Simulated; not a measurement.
# LuSe (Fm-3m) in the unnamed code: convergence with wavefunction cutoff

Aim: find how far wavefunction cutoff must go before the results for LuSe settle, at PBE. This setting moves, with any that are tied to it; all else stays.

Everything below comes from runs of the unnamed code. Logs are shortened: lines on timing, memory, paths and dates and some standing lists are left out, and cuts for length are marked.

## 1. Starting point

It takes space group Fm-3m (No. 225, cubic). Conventional cell: a = 5.576 Å, b = 5.576 Å, c = 5.576 Å, α = 90.00°, β = 90.00°, γ = 90.00°. Lu (site symmetry m-3m) has 6 Se at 2.79 Å as nearest neighbours. Se (site symmetry m-3m) has 6 Lu at 2.79 Å as nearest neighbours.

## 2. With wavefunction cutoff 400 eV

Input file input.yaml:

```yaml
crystal:
  lattice:
    - [0.0, 2.788, 2.788]
    - [2.788, 0.0, 2.788]
    - [2.788, 2.788, 0.0]
  atoms:
    - { symbol: Lu, position: [0.0, 0.0, 0.0] }
    - { symbol: Se, position: [0.5, 0.5, 0.5] }
hamiltonian:
  xc: pbe
  pseudopotentials: { kind: paw, source: jth }
kpoints:
  mp_grid: { grid: [7, 7, 7] }
scf:
  occupations: { method: fermi_dirac, width: 0.05 }
output:
  forces: true
  stress: true
  eigenvalues: true
basis:
  ecutwfc: "400 eV"
```

Potentials or basis: JTH PAW.

Run with:

```bash
$ dft run input.yaml --threads 2 --pin off --max-ram 5632MiB --backend cpu --events-out ev --progress --plain --runs-dir out
```

Run time: 0.6 s. Hardware: 2 threads of Arm Neoverse V2, shared host; peak memory 0.27 GiB.

Results:

| Item | Value |
| --- | --- |
| Free energy | -17275.0241 eV |
| Pressure | 4.1 GPa |
| Band gap on the k mesh | none (metal or under the smearing width) |

## 3. With wavefunction cutoff 500 eV

input.yaml: that of step 2 with these lines changed.

```diff
@@ -20,2 +20,2 @@
 basis:
-  ecutwfc: "400 eV"
+  ecutwfc: "500 eV"
```

Potentials or basis: JTH PAW.

Run with:

```bash
$ dft run input.yaml --threads 2 --pin off --max-ram 5632MiB --backend cpu --events-out ev --progress --plain --runs-dir out
```

It took 0.75 s on 2 threads of Arm Neoverse V2, shared host; peak memory 0.29 GiB.

Results:

| Item | Value |
| --- | --- |
| Free energy | -17275.0965 eV |
| Pressure | 4.0 GPa |
| Band gap on the k mesh | none (metal or under the smearing width) |

## 4. With wavefunction cutoff 600 eV

input.yaml: that of step 3 with these lines changed.

```diff
@@ -20,2 +20,2 @@
 basis:
-  ecutwfc: "500 eV"
+  ecutwfc: "600 eV"
```

Run with:

```bash
$ dft run input.yaml --threads 2 --pin off --max-ram 5632MiB --backend cpu --events-out ev --progress --plain --runs-dir out
```

It took 1.1 s on 2 threads of Arm Neoverse V2, shared host; peak memory 0.32 GiB.

Results:

| Item | Value |
| --- | --- |
| Free energy | -17275.1277 eV |
| Pressure | 4.0 GPa |
| Band gap on the k mesh | none (metal or under the smearing width) |

## 5. With wavefunction cutoff 700 eV

input.yaml: that of step 4 with these lines changed.

```diff
@@ -20,2 +20,2 @@
 basis:
-  ecutwfc: "600 eV"
+  ecutwfc: "700 eV"
```

Run with:

```bash
$ dft run input.yaml --threads 2 --pin off --max-ram 5632MiB --backend cpu --events-out ev --progress --plain --runs-dir out
```

Run time: 1.1 s. Hardware: 2 threads of Arm Neoverse V2, shared host; peak memory 0.35 GiB.

Results:

```yaml
Free_energy: -17275.1448 eV
Pressure: 3.9 GPa
Band_gap_on_the_k_mesh: none (metal or under the smearing width)
```

## 6. With wavefunction cutoff 850 eV

input.yaml: that of step 5 with these lines changed.

```diff
@@ -20,2 +20,2 @@
 basis:
-  ecutwfc: "700 eV"
+  ecutwfc: "850 eV"
```

Potentials or basis: JTH PAW.

Run with:

```bash
$ dft run input.yaml --threads 2 --pin off --max-ram 5632MiB --backend cpu --events-out ev --progress --plain --runs-dir out
```

Wall time 1.4 s (2 threads of Arm Neoverse V2, shared host); peak memory 0.38 GiB.

It converged, with:

- Free energy: -17275.1482 eV
- Pressure: 3.9 GPa
- Band gap on the k mesh: none (metal or under the smearing width)

## 7. With wavefunction cutoff 1000 eV

input.yaml: that of step 6 with these lines changed.

```diff
@@ -20,2 +20,2 @@
 basis:
-  ecutwfc: "850 eV"
+  ecutwfc: "1000 eV"
```

Run with:

```bash
$ dft run input.yaml --threads 2 --pin off --max-ram 5632MiB --backend cpu --events-out ev --progress --plain --runs-dir out
```

Wall time 1.5 s (2 threads of Arm Neoverse V2, shared host); peak memory 0.41 GiB.

It converged, with:

| Property | Result |
| --- | --- |
| Free energy | -17275.1515 eV |
| Pressure | 3.9 GPa |
| Band gap on the k mesh | none (metal or under the smearing width) |

## 8. With wavefunction cutoff 1200 eV

input.yaml: that of step 7 with these lines changed.

```diff
@@ -20,2 +20,2 @@
 basis:
-  ecutwfc: "1000 eV"
+  ecutwfc: "1200 eV"
```

Run with:

```bash
$ dft run input.yaml --threads 2 --pin off --max-ram 5632MiB --backend cpu --events-out ev --progress --plain --runs-dir out
```

It took 1.9 s on 2 threads of Arm Neoverse V2, shared host; peak memory 0.5 GiB.

Results (log left out):

```
Free energy            : -17275.1524 eV
Pressure               : 3.9 GPa
Band gap on the k mesh : none (metal or under the smearing width)
```

## 9. With wavefunction cutoff 1400 eV

input.yaml: that of step 8 with these lines changed.

```diff
@@ -20,2 +20,2 @@
 basis:
-  ecutwfc: "1200 eV"
+  ecutwfc: "1400 eV"
```

Potentials or basis: JTH PAW.

Run with:

```bash
$ dft run input.yaml --threads 2 --pin off --max-ram 5632MiB --backend cpu --events-out ev --progress --plain --runs-dir out
```

Run time: 2.2 s. Hardware: 2 threads of Arm Neoverse V2, shared host; peak memory 0.53 GiB.

The run converged. Its results:

```yaml
Free_energy: -17275.1534 eV
Pressure: 3.9 GPa
Band_gap_on_the_k_mesh: none (metal or under the smearing width)
```

## 10. With wavefunction cutoff 1700 eV

input.yaml: that of step 9 with these lines changed.

```diff
@@ -20,2 +20,2 @@
 basis:
-  ecutwfc: "1400 eV"
+  ecutwfc: "1700 eV"
```

Potentials or basis: JTH PAW.

Run with:

```bash
$ dft run input.yaml --threads 2 --pin off --max-ram 5632MiB --backend cpu --events-out ev --progress --plain --runs-dir out
```

The program printed:

```text
Warning: the checks of this Lu dataset prove no rule for summing its radial tables, as where they were carried onto another mesh than they were made on, and Gregory's rule is taken, under which a leading mesh point left out moves its sums only by what lay on the interval it spanned. That does not make them correct, and they differ from Quantum ESPRESSO's on this file; a re-export a fraction of a mesh step off can move them. hamiltonian.pseudopotentials.radial_quadrature: simpson_from_first_knot sums it by `pw.x`'s rule; on a PAW file no value gives `pw.x`'s numbers. What more to know: hamiltonian.pseudopotentials.radial_quadrature, in the input reference
Warning: the checks of this Se dataset prove no rule for summing its radial tables, as where they were carried onto another mesh than they were made on, and Gregory's rule is taken, under which a leading mesh point left out moves its sums only by what lay on the interval it spanned. That does not make them correct, and they differ from Quantum ESPRESSO's on this file; a re-export a fraction of a mesh step off can move them. hamiltonian.pseudopotentials.radial_quadrature: simpson_from_first_knot sums it by `pw.x`'s rule; on a PAW file no value gives `pw.x`'s numbers. What more to know: hamiltonian.pseudopotentials.radial_quadrature, in the input reference
Warning: RAYON_NUM_THREADS=2 ignored (pool sized by the plan → 2); use --threads N
Engine: dft, aarch64-unknown-linux-gnu
Pseudopotentials: kind: paw
Pseudopotential: Lu, paw, valence charge 25, recommended cutoff 1290 eV (normal), Lu.paw
Pseudopotential: Se, paw, valence charge 6, recommended cutoff 270 eV (normal), Se.paw
Functional definition: PBE
  parameter kappa = 0.804
  parameter beta = 0.06672455060314922
  exchange = pbe_x(kappa = kappa, mu = beta*pi^2/3)
  correlation = pbe_c(beta = beta)
Crystal: 2 atoms, lattice volume = 43.342 Å³
Basis set: ecut = 1700 eV, 6855 PW (Γ), exchange–correlation on 144×144×144 points (8 copies of the dense FFT grid, shifted against one another)
Bands: 20, of which v1, the nominal top of the filled ones, is band 16 counted from 1 (15 counted from 0)
Symmetry: 48 space group operations
Space group: Fm-3m (ITA 225), of the structure as read, at distance tolerance 3.5e-5 Å
k-points: 20 of 343
Non-local potential: Lu, projectors of the file, l = 0: 2, l = 1: 2, l = 2: 2, l = 3: 2
Non-local potential: Se, projectors of the file, l = 0: 2, l = 1: 2
PAW form: soft (Blöchl's): semilocal exchange-correlation on the pseudo side does not see the compensation charge
PAW one-centre angular grid: Lu, 590 points (default); XC on 64 Gauss nodes
PAW one-centre angular grid: Se, 110 points (default); XC on 96 Gauss nodes
Initial density: superposition of atomic densities (chi_scale 0.1, normalization cell, long waves kept (reshape's long-wave potential 0.00 eV rms))
Initial wavefunctions: pseudopotential atomic-orbital guess
Functional: x = pbe(κ = 0.804, μ = 0.2195149727645171), c = pbe(β = 0.06672455060314922)
SCF iter   1: F=—  HF=-17274.849875 eV  |F-HF|=—  |Δ(HF+E_count)|=         —  Δρ=3.41e-2  dr2=3.89e-1  ethr=3.10e-3  ⟨swp⟩=10.1  Hψ=2799  notcnv=0
preconditioner: auto → Kerker (q_TF=auto, 2.580 Å⁻¹)  [metal: Δε(μ)=0.182 eV  Ē_g=13.172 eV  σ=0.050 eV  W_gap=0.49  n_scr=14 (ndim 8)  ℏωp=30.4 eV  f_vac=0.000  D(μ)=0.84/eV (n_scr^D=0)]
SCF iter   2: F=—  HF=-17275.015822 eV  |F-HF|=—  |Δ(HF+E_count)|=   1.66e-1  Δρ=1.85e-2  dr2=1.62e-1  ethr=1.25e-3  ⟨swp⟩=3.0  Hψ=917  notcnv=0
preconditioner: auto → none  [insulator: Δε(μ)=0.215 eV  Ē_g=13.590 eV  σ=0.050 eV  W_gap=0.59  n_scr=14 (ndim 8)  ℏωp=30.4 eV  f_vac=0.000  D(μ)=0.92/eV (n_scr^D=8)  ε∞_Penn≈6.0]
SCF iter   3: F=—  HF=-17275.279794 eV  |F-HF|=—  |Δ(HF+E_count)|=   2.64e-1  Δρ=1.90e-2  dr2=1.50e-1  ethr=5.22e-4  ⟨swp⟩=4.2  Hψ=1032  notcnv=0
SCF iter   4: F=—  HF=-17275.154115 eV  |F-HF|=—  |Δ(HF+E_count)|=   1.26e-1  Δρ=1.78e-3  dr2=8.69e-4  ethr=4.83e-4  ⟨swp⟩=4.0  Hψ=1092  notcnv=0
SCF iter   5: F=—  HF=-17275.153709 eV  |F-HF|=—  |Δ(HF+E_count)|=   4.05e-4  Δρ=6.56e-4  dr2=9.93e-5  ethr=2.80e-6  ⟨swp⟩=2.6  Hψ=887  notcnv=0
SCF iter   6: F=—  HF=-17275.153618 eV  |F-HF|=—  |Δ(HF+E_count)|=   9.20e-5  Δρ=9.06e-5  dr2=2.88e-6  ethr=3.20e-7  ⟨swp⟩=2.0  Hψ=701  notcnv=0
SCF iter   7: F=-17275.153613 eV  HF=-17275.153613 eV  |F-HF|=6.42e-8  |Δ(HF+E_count)|=   4.17e-6  Δρ=1.14e-5  dr2=6.55e-8  ethr=3.23e-10  ⟨swp⟩=6.4  Hψ=2389  notcnv=0
SCF 1 converged in 7 iterations: F = -17275.153613 eV  dr2 = 6.55e-8
SCF converged after 7 iterations
Free energy (F): -17275.153613 eV
Harris-Foulkes:  -17275.153613 eV  (|F-HF|=6.42e-8)
Internal energy: -17275.145867 eV  (E = F + TS)
E sigma→0 (E₀):  -17275.149740 eV
Entropy (-TS):   -0.007746 eV (-3.873 meV/atom)
Fermi energy:    16.914001 eV
--- Per-component energies (eV) ---
  E_band       = 88.272232
  E_kinetic    = 484.111668
  E_local      = -4562.280298  (includes V_loc(G=0)·N_el)
  E_nonlocal   = -1986.985941
  E_hartree    = 2022.843942
  E_xc         = -325.467747
  E_vxc        = -297.895783  (∫ρ·V_xc dr)
  E_paw        = -8572.090749  (= ΣΔE_a)
  E_vpaw       = 2405.628155  (= ΣTr[D̂ρ^β])
  E_aug_tail   = 0.000062  (compensation charges beyond the density's cutoff)
  E_ewald      = -4335.276804
  E_smearing   = -0.007746  (= −TS)
  E_closure    = -0.000000  (closes the sum)
  Σ components = -17275.153613   (vs F -17275.153613, Δ=0.00e0)
--- Forces (eV/Å), atoms counted from 1 ---
  atom   1  Lu    -0.00000000     0.00000000     0.00000000
  atom   2  Se     0.00000000    -0.00000000    -0.00000000
  max |Σ_I F_I| component: 1.91e-30 eV/Å
--- Stress (GPa, compression-positive) ---
        3.898123      -0.000000       0.000000
       -0.000000       3.898123       0.000000
        0.000000      -0.000000       3.898123
  P = ⅓ Tr σ = 3.8981 GPa (38.981 kbar)
--- Band table (eV; the first three rows and the last of 20) ---
  k-point 0: bands = ["-40.6209", "-11.2800", "-11.2800", "-11.2800", "0.8560", "10.5635", "10.5635", "10.5635", "10.7003", "10.7403", "10.7403", "10.7403", "13.8832", "13.8832", "13.8832", "16.5499", "16.5499", "16.5499", "17.0587", "17.4593"]
  k-point 1: bands = ["-40.6199", "-11.3172", "-11.2830", "-11.2830", "1.0647", "10.5165", "10.5771", "10.5771", "10.7046", "10.7323", "10.7323", "10.7406", "12.4883", "13.2118", "13.2118", "16.7028", "16.9724", "16.9724", "18.4627", "18.4627"]
  k-point 2: bands = ["-40.6178", "-11.3992", "-11.2897", "-11.2897", "1.5823", "10.0924", "10.6223", "10.6223", "10.7136", "10.7159", "10.7159", "10.7414", "10.9912", "12.2457", "12.2457", "17.0873", "17.9776", "17.9776", "20.5100", "20.5100"]
  k-point 19: bands = ["-40.6144", "-11.3907", "-11.3891", "-11.3336", "1.9756", "10.3742", "10.6246", "10.6310", "10.7084", "10.7114", "10.7208", "10.7380", "10.9232", "11.0331", "11.6813", "17.1491", "18.5188", "18.9189", "20.4361", "20.4435"]
```

It took 3.3 s on 2 threads of Arm Neoverse V2, shared host; peak memory 0.69 GiB.

Results:

| Quantity | Value |
| --- | --- |
| Free energy | -17275.1536 eV |
| Pressure | 3.9 GPa |
| Band gap on the k mesh | none (metal or under the smearing width) |

## 11. The series at a glance

| wavefunction cutoff | energy less the tightest run, at zero smearing (meV/atom) | pressure (GPa) | SCF cycles | CPU time (s) | peak memory (GiB) |
| --- | --- | --- | --- | --- | --- |
| 400 eV | 64.74 | 4.08 | 8 | 1.1 | 0.27 |
| 500 eV | 28.54 | 4.04 | 8 | 1.4 | 0.29 |
| 600 eV | 12.96 | 3.97 | 8 | 2 | 0.32 |
| 700 eV | 4.42 | 3.92 | 7 | 2.2 | 0.35 |
| 850 eV | 2.71 | 3.91 | 7 | 2.5 | 0.38 |
| 1000 eV | 1.06 | 3.90 | 7 | 2.9 | 0.41 |
| 1200 eV | 0.62 | 3.90 | 7 | 3.7 | 0.5 |
| 1400 eV | 0.13 | 3.90 | 8 | 4.2 | 0.53 |
| 1700 eV | 0.00 | 3.90 | 7 | 6.4 | 0.69 |

Against the tightest run, the energy stays within 1 meV/atom from 1200 eV on; the pressure stays within 0.1 GPa from 600 eV on. The tightest run that finished is the yardstick and may itself not be fully converged.
